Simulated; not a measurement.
# SrPb (Cmcm): reference runs

Reference runs on SrPb: the cell as given and a disturbed copy.

All numbers are computed with an electronic-structure code; they aren't measurements. Logs are shortened: lines on timing, memory, paths and dates and some standing lists are left out, and cuts for length are marked.

### 1 The structure

The structure is orthorhombic, space group Cmcm (No. 63). Conventional cell: a = 5.018 Å, b = 12.230 Å, c = 4.648 Å, α = 90.00°, β = 90.00°, γ = 90.00°. Pb (site symmetry m2m) has 2 Pb at 3.01 Å as nearest neighbours. Sr (site symmetry m2m) has 7 Pb at 3.48 to 3.59 Å and 2 Sr at 3.98 Å as nearest neighbours.

### 2 Single point, PBE

input.yaml

```yaml
crystal:
  lattice:
    - [2.509, -6.115, 0.0]
    - [2.509, 6.115, 0.0]
    - [0.0, 0.0, 4.648]
  atoms:
    - { symbol: Pb, position: [0.422, 0.578, 0.25] }
    - { symbol: Pb, position: [0.578, 0.422, 0.75] }
    - { symbol: Sr, position: [0.132, 0.868, 0.25] }
    - { symbol: Sr, position: [0.868, 0.132, 0.75] }
hamiltonian:
  xc: pbe
  pseudopotentials: { kind: paw }
kpoints:
  mp_grid: { grid: [6, 6, 6] }
scf:
  occupations: { method: fermi_dirac, width: 0.05 }
output:
  forces: true
  stress: true
  eigenvalues: true
```

Potentials or basis: built-in PAW.

On the command line:

```
$ dft run input.yaml --threads 2 --pin off --max-ram 5120MiB --backend cpu --events-out ev --progress --plain --runs-dir out
```

The log of the run:

```text
Warning: RAYON_NUM_THREADS=2 ignored (pool sized by the plan → 2); use --threads N
Engine: dft, x86_64-unknown-linux-gnu
Pseudopotentials: kind: paw
Pseudopotential: Pb, paw, valence charge 14, recommended cutoff 420 eV (normal), Pb.paw
Pseudopotential: Sr, paw, valence charge 10, recommended cutoff 420 eV (normal), Sr.paw
Functional definition: PBE
  parameter kappa = 0.804
  parameter beta = 0.06672455060314922
  exchange = pbe_x(kappa = kappa, mu = beta*pi^2/3)
  correlation = pbe_c(beta = beta)
Crystal: 4 atoms, lattice volume = 142.624 Å³
Basis set: ecut = 420 eV, 2787 PW (Γ), exchange–correlation on 90×90×64 points (8 copies of the dense FFT grid, shifted against one another)
Bands: 29, of which v1, the nominal top of the filled ones, is band 24 counted from 1 (23 counted from 0)
Symmetry: 8 space group operations
Space group: Cmcm (ITA 63), of the structure as read, at distance tolerance 5.2e-5 Å
k-points: 52 of 216
Non-local potential: Pb, projectors of the file, l = 0: 2, l = 1: 2, l = 2: 2, l = 3: 2
Non-local potential: Sr, projectors of the file, l = 0: 3, l = 1: 2, l = 2: 2
PAW form: soft (Blöchl's): semilocal exchange-correlation on the pseudo side does not see the compensation charge
PAW one-centre angular grid: Pb, 590 points (default); XC on 64 Gauss nodes
PAW one-centre angular grid: Sr, 110 points (default); XC on 64 Gauss nodes
Initial density: superposition of atomic densities (neutral atoms: chi_scale 0, normalization atom), corrected by the library's trained network
Initial wavefunctions: pseudopotential atomic-orbital guess
Functional: x = pbe(κ = 0.804, μ = 0.2195149727645171), c = pbe(β = 0.06672455060314922)
SCF iter   1: F=—  HF=-30903.377565 eV  |F-HF|=—  |Δ(HF+E_count)|=         —  Δρ=1.61e-3  dr2=9.99e-3  ethr=1.77e-3  ⟨swp⟩=10.8  Hψ=9391  notcnv=0
preconditioner: auto → Kerker (q_TF=auto, 2.275 Å⁻¹)  [metal: Δε(μ)=0.033 eV  Ē_g=15.363 eV  σ=0.050 eV  W_gap=0.16  n_scr=26 (ndim 8)  ℏωp=20.6 eV  f_vac=0.000  D(μ)=1.52/eV (n_scr^D=8)]
SCF iter   2: F=—  HF=-30903.376944 eV  |F-HF|=—  |Δ(HF+E_count)|=   6.20e-4  Δρ=1.10e-3  dr2=5.05e-3  ethr=2.08e-5  ⟨swp⟩=2.0  Hψ=2832  notcnv=0
SCF iter   3: F=—  HF=-30903.375943 eV  |F-HF|=—  |Δ(HF+E_count)|=   1.00e-3  Δρ=2.05e-4  dr2=7.76e-5  ethr=1.05e-5  ⟨swp⟩=2.1  Hψ=1874  notcnv=0
SCF iter   4: F=—  HF=-30903.375936 eV  |F-HF|=—  |Δ(HF+E_count)|=   7.40e-6  Δρ=8.78e-5  dr2=1.68e-5  ethr=1.62e-7  ⟨swp⟩=2.0  Hψ=2377  notcnv=0
SCF iter   5: F=—  HF=-30903.375940 eV  |F-HF|=—  |Δ(HF+E_count)|=   4.16e-6  Δρ=3.29e-5  dr2=3.13e-6  ethr=3.50e-8  ⟨swp⟩=2.8  Hψ=2746  notcnv=0
SCF iter   6: F=—  HF=-30903.375940 eV  |F-HF|=—  |Δ(HF+E_count)|=   1.54e-7  Δρ=8.66e-6  dr2=1.80e-7  ethr=6.52e-9  ⟨swp⟩=3.0  Hψ=2704  notcnv=0
SCF iter   7: F=-30903.375940 eV  HF=-30903.375940 eV  |F-HF|=1.78e-9  |Δ(HF+E_count)|=   4.32e-8  Δρ=2.15e-6  dr2=9.36e-9  ethr=2.08e-10  ⟨swp⟩=7.9  Hψ=7467  notcnv=0
SCF 1 converged in 7 iterations: F = -30903.375940 eV  dr2 = 9.36e-9
SCF converged after 7 iterations
Free energy (F): -30903.375940 eV
Harris-Foulkes:  -30903.375940 eV  (|F-HF|=1.78e-9)
Internal energy: -30903.363184 eV  (E = F + TS)
E sigma→0 (E₀):  -30903.369562 eV
Entropy (-TS):   -0.012756 eV (-3.189 meV/atom)
Fermi energy:    8.761497 eV
--- Per-component energies (eV) ---
  E_band       = -322.144115
  E_kinetic    = 1074.299469
  E_local      = -3941.270795  (includes V_loc(G=0)·N_el)
  E_nonlocal   = 1102.456777
  E_hartree    = 1396.733556
  E_xc         = -787.193572
  E_vxc        = -588.479774  (∫ρ·V_xc dr)
  E_paw        = -26207.304548  (= ΣΔE_a)
  E_vpaw       = -762.618513  (= ΣTr[D̂ρ^β])
  E_aug_tail   = 0.000100  (compensation charges beyond the density's cutoff)
  E_ewald      = -3541.084172
  E_smearing   = -0.012756  (= −TS)
  E_closure    = -0.000000  (closes the sum)
  Σ components = -30903.375940   (vs F -30903.375940, Δ=0.00e0)
--- Forces (eV/Å), atoms counted from 1 ---
  atom   1  Pb     0.00000000     0.78312805     0.00000000
  atom   2  Pb     0.00000000    -0.78312805     0.00000000
  atom   3  Sr     0.00000000    -0.21205179     0.00000000
  atom   4  Sr     0.00000000     0.21205179     0.00000000
  max |Σ_I F_I| component: 1.11e-16 eV/Å
--- Stress (GPa, compression-positive) ---
        1.671673       0.000000       0.000000
        0.000000       2.080343       0.000000
        0.000000       0.000000       2.608582
  P = ⅓ Tr σ = 2.1202 GPa (21.202 kbar)
--- Band table (eV; the first three rows and the last of 52) ---
  k-point 0: bands = ["-27.2844", "-27.2667", "-9.4431", "-9.3392", "-9.3165", "-9.3042", "-9.2437", "-9.2172", "-8.3237", "-8.1573", "-8.0397", "-8.0297", "-7.9437", "-7.8297", "-7.8084", "-7.8005", "-7.7545", "-7.6788", "-1.4605", "1.8057", "6.6793", "7.4233", "7.6614", "8.7617", "9.5955", "9.7082", "10.6578", "10.8836", "11.7204"]
  k-point 1: bands = ["-27.2829", "-27.2674", "-9.4314", "-9.3462", "-9.3254", "-9.3198", "-9.2513", "-9.2377", "-8.3116", "-8.1207", "-8.0546", "-8.0090", "-7.9518", "-7.8276", "-7.8140", "-7.8052", "-7.7515", "-7.6880", "-1.2551", "1.6716", "6.5703", "6.8562", "7.4313", "9.1294", "9.6939", "9.8571", "9.9591", "10.4562", "11.3561"]
  k-point 2: bands = ["-27.2788", "-27.2699", "-9.4029", "-9.3580", "-9.3501", "-9.3448", "-9.2774", "-9.2727", "-8.2659", "-8.1066", "-8.0361", "-7.9707", "-7.9573", "-7.8740", "-7.8097", "-7.7959", "-7.7441", "-7.7110", "-0.6666", "1.1171", "6.0065", "7.1257", "7.5198", "8.3358", "8.3737", "9.3931", "10.3041", "11.2390", "11.7633"]
  k-point 51: bands = ["-27.2739", "-27.2739", "-9.4270", "-9.4270", "-9.3547", "-9.3547", "-9.2497", "-9.2497", "-8.1878", "-8.1878", "-7.9649", "-7.9649", "-7.9359", "-7.9359", "-7.7971", "-7.7971", "-7.7328", "-7.7328", "0.3280", "0.3280", "5.5564", "5.5564", "8.0595", "8.0595", "9.8295", "9.8295", "11.5031", "11.5031", "11.5734"]
```

It took 4.8 s on 2 threads of AMD EPYC 7B13 (Zen 3), shared host; peak memory 0.55 GiB.

What came out:

| Property | Result |
| --- | --- |
| Free energy | -30903.3759 eV |
| Pressure | 2.1 GPa |
| Largest force | 0.783 eV/Å |
| Band gap on the k mesh | none (metal or under the smearing width) |

Forces in eV/Å, atoms in the order of the input:
```
Pb   0.000  0.783  0.000
Pb   0.000 -0.783  0.000
Sr   0.000 -0.212  0.000
Sr   0.000  0.212  0.000
```

Levels at points of the mesh, in eV from the Fermi level:
| k point | band 20 | band 21 | band 22 | band 23 | band 24 | band 25 | band 26 | band 27 | band 28 | band 29 |
| --- | --- | --- | --- | --- | --- | --- | --- | --- | --- | --- |
| (0.00, 0.00, 0.00) | -6.96 | -2.08 | -1.34 | -1.10 | 0.00 | 0.83 | 0.95 | 1.90 | 2.12 | 2.96 |
| (0.00, 0.00, -0.50) | -8.56 | -2.31 | -2.31 | -0.95 | -0.95 | -0.19 | -0.19 | 2.15 | 2.15 | 4.14 |
| (0.00, -0.50, 0.00) | -6.75 | -3.38 | -1.92 | -1.53 | -0.89 | 0.59 | 1.21 | 2.01 | 2.65 | 3.02 |
| (0.00, -0.50, -0.50) | -8.48 | -2.29 | -2.29 | -1.53 | -1.53 | 0.32 | 0.32 | 2.93 | 2.93 | 3.44 |
| (-0.50, -0.50, 0.00) | -7.22 | -1.23 | -1.16 | -0.97 | -0.90 | 0.26 | 1.86 | 2.01 | 2.02 | 2.14 |
| (-0.50, -0.50, -0.50) | -8.43 | -3.21 | -3.21 | -0.70 | -0.70 | 1.07 | 1.07 | 2.74 | 2.74 | 2.81 |

The run has no spin-orbit coupling, so splittings on Pb are missing.

### 3 Single point, PBE (atoms moved at random, drawn with an rms of 0.05 Å)

input.yaml

```yaml
crystal:
  lattice:
    - [2.509, -6.115, 0.0]
    - [2.509, 6.115, 0.0]
    - [0.0, 0.0, 4.648]
  atoms:
    - { symbol: Pb, position: [0.426728, 0.583998, 0.255345] }
    - { symbol: Pb, position: [0.570861, 0.416537, 0.746098] }
    - { symbol: Sr, position: [0.126223, 0.858638, 0.247014] }
    - { symbol: Sr, position: [0.870764, 0.13486, 0.740343] }
hamiltonian:
  xc: pbe
  pseudopotentials: { kind: paw }
kpoints:
  mp_grid: { grid: [6, 6, 6] }
scf:
  occupations: { method: fermi_dirac, width: 0.05 }
output:
  forces: true
  stress: true
  eigenvalues: true
```

Potentials or basis: built-in PAW.

On the command line:

```
$ dft run input.yaml --threads 2 --pin off --max-ram 5120MiB --backend cpu --events-out ev --progress --plain --runs-dir out
```

Run time: 17 s. Hardware: 2 threads of AMD EPYC 7B13 (Zen 3), shared host; peak memory 0.68 GiB.

The run converged. Its results:

```yaml
Free_energy: -30903.3669 eV
Pressure: 2.1 GPa
Largest_force: 0.846 eV/Å
Band_gap_on_the_k_mesh: none (metal or under the smearing width)
```

Forces on the atoms (eV/Å):
```
Pb  -0.047  0.754 -0.318
Pb  -0.002 -0.823  0.195
Sr   0.059 -0.143 -0.030
Sr  -0.010  0.212  0.153
```

Stress tensor (GPa, compression positive):
```
 1.67 -0.15  0.00
-0.15  2.11 -0.28
 0.00 -0.28  2.60
```

Levels at points of the mesh, in eV from the Fermi level:
```
              k point  band 21  band 22  band 23  band 24  band 25  band 26  band 27  band 28
   (0.00, 0.00, 0.00)    -2.08    -1.33    -1.09     0.00     0.85     0.96     1.89     2.13
  (0.00, 0.00, -0.50)    -2.34    -2.26    -0.97    -0.90    -0.22    -0.17     2.15     2.18
  (0.00, -0.50, 0.00)    -3.33    -1.89    -1.50    -0.87     0.55     1.22     2.00     2.65
 (0.00, -0.50, -0.50)    -2.33    -2.30    -1.52    -1.46     0.31     0.36     2.93     2.96
  (-0.50, 0.00, 0.00)    -3.40    -1.95    -1.52    -0.87     0.63     1.19     1.96     2.70
 (-0.50, 0.00, -0.50)    -2.29    -2.26    -1.59    -1.53     0.28     0.33     2.88     2.91
 (-0.50, -0.50, 0.00)    -1.24    -1.16    -0.95    -0.91     0.26     1.85     1.97     2.06
(-0.50, -0.50, -0.50)    -3.23    -3.17    -0.72    -0.66     1.05     1.12     2.66     2.68
```

Spin-orbit coupling is left out, which matters for the levels of Pb.
